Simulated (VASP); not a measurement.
Write the native input for VASP 6.6.1 that does the following.

| Property | Result |
| --- | --- |
| Task | single point |
| Functional | PBE |
| Dispersion | D3(BJ) |
| Potentials or basis | VASP PAW PBE potentials, release 64 (Sn_d, S) |
| Cutoff | 520 eV |
| k mesh | 6 × 6 × 2 |
| Occupations | gaussian, width 0.1 eV |
| Spin | no spin polarisation |
| Dipole correction | no |
| Further INCAR settings | ALGO = Fast; EDIFF = 1e-06; NBANDS = 35 |

The structure of SnS2 lies in POSCAR:

```
SnS2
1.0
    3.6758468805      0.0000000000      0.0000000000
   -1.8379234402      3.1833767789      0.0000000000
    0.0000000000      0.0000000000     12.3389486200
Sn S
2 4
Direct
    0.3333333300      0.6666666700      0.6250100700
    0.6666666700      0.3333333300      0.1250100700
    0.6666666700      0.3333333300      0.7434041200
    0.3333333300      0.6666666700      0.2434041200
    0.0000000000      0.0000000000      0.0065878100
    0.0000000000      0.0000000000      0.5065878100
```

Measurements of this composition are mostly on another form, of space group No. 164.

These files were run (other wordings do the same):

INCAR

```
PREC = Accurate ; ENCUT = 520
EDIFF = 1E-6 ; ISMEAR = 0
SIGMA = 0.1 ; LREAL = F
LASPH = T ; NELM = 100
ALGO = Fast ; ISIF = 2
LWAVE = F ; LCHARG = F
GGA = PE ; IVDW = 12
NBANDS = 35
```

KPOINTS

```
Automatic mesh
0
Gamma
  6 6 2
```

Potentials or basis: VASP PAW PBE potentials, release 64 (Sn_d, S).

Command:

```bash
$ cat potpaw_PBE.64/Sn_d/POTCAR potpaw_PBE.64/S/POTCAR > POTCAR
$ mpirun -np 1 vasp_std > vasp.out
```

Results of the run:

| Item | Value |
| --- | --- |
| Pressure | 0.0 GPa |
| Largest force | 0.226 eV/Å |
| Band gap on the k mesh | 1.44 eV, indirect (least direct gap 1.63 eV) |
| Dispersion energy per atom | -0.306 eV |

Caveat: spin-orbit coupling is left out, which moves the levels of the heavy elements.

It took 55 s on 1 thread of Intel(R) Xeon(R) 6975P-C (Granite Rapids) (shared host), peak memory 0.27 GiB.
